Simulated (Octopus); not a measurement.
# LuN (Fm-3m) in Octopus: reference runs

How does LuN come out in PBE? The cell is run as given.

Everything below comes from runs of Octopus 16.4. Logs are shortened: lines on timing, memory, paths and dates and some standing lists are left out, and cuts for length are marked.

## (1) The crystal as given

The structure is cubic, space group Fm-3m (No. 225). Conventional cell: a = 4.766 Å, b = 4.766 Å, c = 4.766 Å, α = 90.00°, β = 90.00°, γ = 90.00°. Around Lu (site symmetry m-3m) lie 6 N at 2.38 Å. Around N (site symmetry m-3m) lie 6 Lu at 2.38 Å.

## (2) Single point, PBE

Input file inp:

```
CalculationMode = gs
UnitsOutput = eV_Angstrom
PeriodicDimensions = 3
ExperimentalFeatures = yes
PseudopotentialSet = pseudodojo_pbe
%LatticeParameters
 1*angstrom | 1*angstrom | 1*angstrom
%
%LatticeVectors
 0 | 2.383 | 2.383
 2.383 | 0 | 2.383
 2.383 | 2.383 | 0
%
%ReducedCoordinates
 "Lu" | 0 | 0 | 0
 "N" | 0.5 | 0.5 | 0.5
%
%Spacing
 0.12035968*angstrom | 0.12035968*angstrom | 0.12035968*angstrom
%
DerivativesOrder = 8
%KPointsGrid
 10 | 10 | 10
%
KPointsUseSymmetries = yes
XCFunctional = gga_x_pbe + gga_c_pbe
SmearingFunction = fermi_dirac
Smearing = 0.05*eV
ExtraStates = 6
Eigensolver = chebyshev_filter
ConvRelDens = 3e-7
MaximumIter = 120
```

Potentials or basis: pseudodojo_pbe (PseudoDojo 0.5, PBE).

Launch:

```
OMP_NUM_THREADS=1 octopus > out.log
```

out.log:

```text
Running octopus

Version                : 16.4
Optional libraries     :

************************** Calculation Mode **************************
Input: [CalculationMode = gs]
**********************************************************************

Input: [SpinComponents = unpolarized]

******************************* Space ********************************
Octopus will run in 3 dimension(s).
Octopus will treat the system as periodic in 3 dimension(s).
**********************************************************************

Input: [AllElectronType = no]
Input: [PseudopotentialSet = pseudodojo_pbe]
Reading Coordinates from ReducedCoordinates block

****************************** Species *******************************
  Species 'Lu'
    type             : pseudopotential
    file             : 'Lu.upf'
    file format      : UPF2
    valence charge   : 25.0
    atomic number    :  71
    form on file     : kleinman-bylander
    lmax             : 3
    llocal           : -1
    projectors per l : 2
    total projectors : 8
    application form : kleinman-bylander
    orbitals         : 17
    bound orbitals   : 17

  Species 'N'
    type             : pseudopotential
    file             : 'N.upf'
    file format      : UPF2
    valence charge   : 5.0
    atomic number    :   7
    form on file     : kleinman-bylander
    lmax             : 1
    llocal           : -1
    projectors per l : 2
    total projectors : 4
    application form : kleinman-bylander
    orbitals         :  4
    bound orbitals   :  4

**********************************************************************

***************************** Symmetries *****************************
Space group No.  225
International: Fm-3m
Schoenflies: Oh^5
Info: The system has    48 symmorphic symmetries that can be used.
  Index                Rotation matrix                      Fractional translations
    1 :     1   0   0     0   1   0     0   0   1      0.000000    0.000000    0.000000
    2 :    -1   0   0     0  -1   0     0   0  -1      0.000000    0.000000    0.000000
    3 :     1   0  -1     1   0   0     1  -1   0      0.000000    0.000000    0.000000
    4 :    -1   0   1    -1   0   0    -1   1   0      0.000000    0.000000    0.000000
    5 :     0   1  -1     1   0  -1     0   0  -1      0.000000    0.000000    0.000000
    6 :     0  -1   1    -1   0   1     0   0   1      0.000000    0.000000    0.000000
[... 40 lines left out ...]
   47 :     0   1  -1    -1   1   0     0   1   0      0.000000    0.000000    0.000000
   48 :     0  -1   1     1  -1   0     0  -1   0      0.000000    0.000000    0.000000
Info: The system also has     0 nonsymmorphic symmetries (not used for electrons).
**********************************************************************

Input: [CurvMethod = curv_affine]
Input: [DerivativesStencil = stencil_stargeneral]

****************************** Lattice *******************************
  Lattice Vectors [A]
    0.000000    2.383000    2.383000
    2.383000    0.000000    2.383000
    2.383000    2.383000    0.000000
  Cell volume =            27.0646 [A^3]
  Reciprocal-Lattice Vectors [A^-1]
   -1.318335    1.318335    1.318335
    1.318335   -1.318335    1.318335
    1.318335    1.318335   -1.318335
  Cell angles [degree]
    alpha =   60.000
    beta  =   60.000
    gamma =   60.000
**********************************************************************

Checking if the generated full k-point grid is symmetric

    47 k-points generated from parameters :
 ---------------------------------------------------
    n =   10   10   10

    s1  =  0.00  0.00  0.00
[... 129 lines left out ...]
Info: Ground-state allocation done.
Info: Could not find 'restart/gs' directory for restart.
[... 5 lines left out ...]

**************************** Eigensolver *****************************
Input: [Eigensolver = chebyshev_filter]
Input: [SubspaceDiagonalization = standard]
**********************************************************************

Input: [MixField = potential] (what to mix during SCF cycles)
Input: [MixingScheme = broyden]
Info: Mixing uses    4 steps and restarts after   20 steps.
Input: [LCAOStart = lcao_states]
Input: [LCAOScaleFactor = 1.000]
Input: [LCAOMaximumOrbitalRadius = 10.58 A]
Info: Unnormalized total charge =     30.002947
Info: Renormalized total charge =     30.000000

** Warning:
**   Symmetrization discrepancy ratio (scalar) =  1.49560E-05

Info: Setting up Hamiltonian.
Info: Performing initial LCAO calculation with     21 orbitals.
Info: Getting Hamiltonian matrix elements.

Eigenvalues [eV]
 #st  Spin   Eigenvalue      Occupation
#k =       1, k = (  0.000000,  0.000000,  0.000000)
   1   --   -46.537582       2.000000
   2   --   -17.142472       2.000000
   3   --   -17.142472       2.000000
   4   --   -17.142160       2.000000
   5   --    -9.459401       2.000000
   6   --     3.326544       2.000000
[... 13 lines left out ...]
  20   --    12.889886       2.000000
  21   --    12.889886       2.000000
#k =       2, k = (  0.100000,  0.000000,  0.000000)
   1   --   -46.519396       2.000000
   2   --   -17.140960       2.000000
   3   --   -17.129917       2.000000
   4   --   -17.129650       2.000000
   5   --    -9.233999       2.000000
   6   --     3.384666       2.000000
[... 13 lines left out ...]
  20   --    13.391166       2.000000
  21   --    13.391206       2.000000
[... 45 further k-points ...]
Fermi energy =    17.749081 eV
Info: Ground-state restart information will be written to 'restart/gs'.
Info: SCF using complex wavefunctions.
Info: Starting SCF iteration.

** Warning:
**   Symmetrization discrepancy ratio (scalar) =  1.47969E-02

*********************** SCF CYCLE ITER #    1 ************************
 etot  = -6.93441188E+03 abs_ev   =  1.50E+02 rel_ev   =  1.15E+00
 ediff =        2.55E+02 abs_dens =  2.55E+00 rel_dens =  8.49E-02
Matrix vector products: 1175
Converged eigenvectors: 18

#  State  KPoint  Eigenvalue [eV]  Occupation    Error
      1       1      -46.540700    2.000000   ( 1.7E-07)
      1       2      -46.535854    2.000000   ( 1.4E-07)
      1       3      -46.534242    2.000000   ( 1.1E-07)
      1       4      -46.528390    2.000000   ( 8.1E-08)
      1       5      -46.524164    2.000000   ( 6.8E-08)
      1       6      -46.523142    2.000000   ( 7.9E-08)
      1      10      -46.517347    2.000000   ( 4.3E-08)
      1       7      -46.514669    2.000000   ( 4.2E-08)
[... 23 lines left out ...]
     21      35       18.916492    0.000000   ( 1.5E-01)
     21      29       19.089111    0.000000   ( 1.6E-01)
     21      27       19.388164    0.000000   ( 1.7E-01)
     21      43       19.875895    0.000000   ( 1.5E-01)
     21      37       20.072726    0.000000   ( 1.4E-01)
     21      40       20.259997    0.000000   ( 1.2E-01)
     21      38       21.019807    0.000000   ( 1.4E-01)
     21      45       21.104500    0.000000   ( 1.1E-01)

Density of states:

-----------------------------------------------------%----------------
-----------------------------------------------------%----------------
-----------------------------------------------------%----------------
-----------------------------------------------------%----------------
-----------------------------------------------------%----------------
-----------------------------------------------------%----------------
-----------------------------------------------------%----------------
------------------------------%-------------------%--%----------------
------------------------------%-------------------%--%----------------
%----------------------------%%--------%---------%%--%----%%%%%%%%----
                                                      ^

Fermi energy =     6.367315 eV

**********************************************************************

*********************** SCF CYCLE ITER #    2 ************************
 etot  = -7.00052950E+03 abs_ev   =  1.77E+01 rel_ev   =  1.20E-01
 ediff =        2.43E+00 abs_dens =  1.63E+00 rel_dens =  5.42E-02
Matrix vector products: 1175
Converged eigenvectors: 0
[... 163 lines left out ...]
*********************** SCF CYCLE ITER #   16 ************************
 etot  = -6.99314824E+03 abs_ev   =  1.83E-07 rel_ev   =  1.26E-09
 ediff =        2.95E-07 abs_dens =  6.75E-07 rel_dens =  2.25E-08
Matrix vector products: 1175
Converged eigenvectors: 48

#  State  KPoint  Eigenvalue [eV]  Occupation    Error
      1       1      -47.976383    2.000000   ( 1.1E-08)
      1       2      -47.972058    2.000000   ( 1.5E-08)
      1       3      -47.970619    2.000000   ( 1.5E-08)
      1       4      -47.965396    2.000000   ( 1.5E-08)
      1       5      -47.961623    2.000000   ( 1.5E-08)
      1       6      -47.960716    2.000000   ( 1.5E-08)
      1      10      -47.955533    2.000000   ( 3.2E-08)
      1       7      -47.953154    2.000000   ( 1.5E-08)
[... 23 lines left out ...]
     21      25       17.984944    0.000000   ( 2.1E-02)
     21      45       18.167548    0.000000   ( 8.7E-03)
     21      35       18.227063    0.000000   ( 1.4E-02)
     21      33       18.340453    0.000000   ( 1.5E-02)
     21      29       18.783442    0.000000   ( 1.2E-02)
     21      27       18.893759    0.000000   ( 1.4E-02)
     21      40       18.987249    0.000000   ( 2.6E-02)
     21      38       20.108178    0.000000   ( 4.5E-02)

Density of states:

----------------------------------------------------%-----------------
----------------------------------------------------%-----------------
----------------------------------------------------%-----------------
----------------------------------------------------%-----------------
----------------------------------------------------%-----------------
----------------------------------------------------%-----------------
----------------------------------------------------%-----------------
------------------------------%---------------------%-----------------
------------------------------%---------------------%%----------------
%----------------------------%%------------%-------%%%%----%%%%%%%%%--
                                                       ^

Fermi energy =     6.710012 eV

**********************************************************************

Info: SCF converged in   16 iterations

** Warning:
**   Some of the states are not fully converged!

Info: Number of matrix-vector products:      18800
Info: Finished writing information to 'restart/gs'.

Octopus emitted 19 warnings.
```

Wall time 10 min (1 thread of Arm Neoverse V1, shared host); peak memory 1.3 GiB.

Results:

```yaml
Free_energy: -6993.1489 eV
Band_gap_on_the_k_mesh: none (metal or under the smearing width)
```

The run has no spin-orbit coupling, so splittings on Lu are missing.
